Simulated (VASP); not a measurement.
Set up this calculation in VASP 6.6.1, as the native input.

```
Task                   : electric field gradients
Functional             : r2SCAN
Potentials or basis    : VASP PAW PBE potentials, release 64 (Na_pv, B, H)
Cutoff                 : 520 eV
k mesh                 : 7 × 7 × 5
Occupations            : fermi-dirac, width 0.02 eV
Spin                   : no spin polarisation
Dipole correction      : no
Further INCAR settings : ALGO = Normal; EDIFF = 1e-08; NBANDS = 26
```

The structure of NaBH4 lies in POSCAR:

```
NaBH4
1.0
    4.2763238900      0.0000000000      0.0000000000
    0.0000000000      4.2763238900      0.0000000000
    0.0000000000      0.0000000000      5.7988274300
Na B H
2 2 8
Direct
    0.5000000000      0.5000000000      0.5000000000
    0.0000000000      0.0000000000      0.0000000000
    0.5000000000      0.5000000000      0.0000000000
    0.0000000000      0.0000000000      0.5000000000
    0.9914190300      0.2332125400      0.3792786900
    0.0085809700      0.7667874600      0.3792786900
    0.2332125400      0.0085809700      0.6207213100
    0.4914190300      0.2667874600      0.1207213100
    0.2667874600      0.5085809700      0.8792786900
    0.7667874600      0.9914190300      0.6207213100
    0.7332125400      0.4914190300      0.8792786900
    0.5085809700      0.7332125400      0.1207213100
```

The cell comes from a database or a generator and needn't be the stable form of this composition.

These files were run (other wordings do the same):

INCAR

```
SYSTEM = NaBH4
PREC = Accurate
ENCUT = 520
EDIFF = 1E-8
ISMEAR = -1
SIGMA = 0.02
LREAL = .False.
LASPH = .True.
NELM = 80
ALGO = Normal
ISIF = 2
LWAVE = .False.
LCHARG = .False.
METAGGA = R2SCAN
LMIXTAU = .True.
LEFG = .True.
NBANDS = 26
```

KPOINTS

```
regular mesh
0
Gamma
  7 7 5
  0 0 0
```

Potentials or basis: VASP PAW PBE potentials, release 64 (Na_pv, B, H).

Run with:

```bash
$ cat potpaw_PBE.64/Na_pv/POTCAR potpaw_PBE.64/B/POTCAR potpaw_PBE.64/H/POTCAR > POTCAR
$ mpirun -np 1 vasp_std > vasp.out
```

Results of the run:

The pressure is 0.0 GPa. The largest force is 0.011 eV/Å and the band gap on the k mesh is 6.82 eV, indirect (least direct gap 6.87 eV).

Caveat: the PAW data sets were made with another functional, which shifts forces and pressure a little; an odd mesh through Γ misses points on the zone boundary, where band edges often lie.

Wall time 3.3 min on 1 thread of Intel(R) Xeon(R) 6975P-C (Granite Rapids) (shared host), peak memory 0.25 GiB.
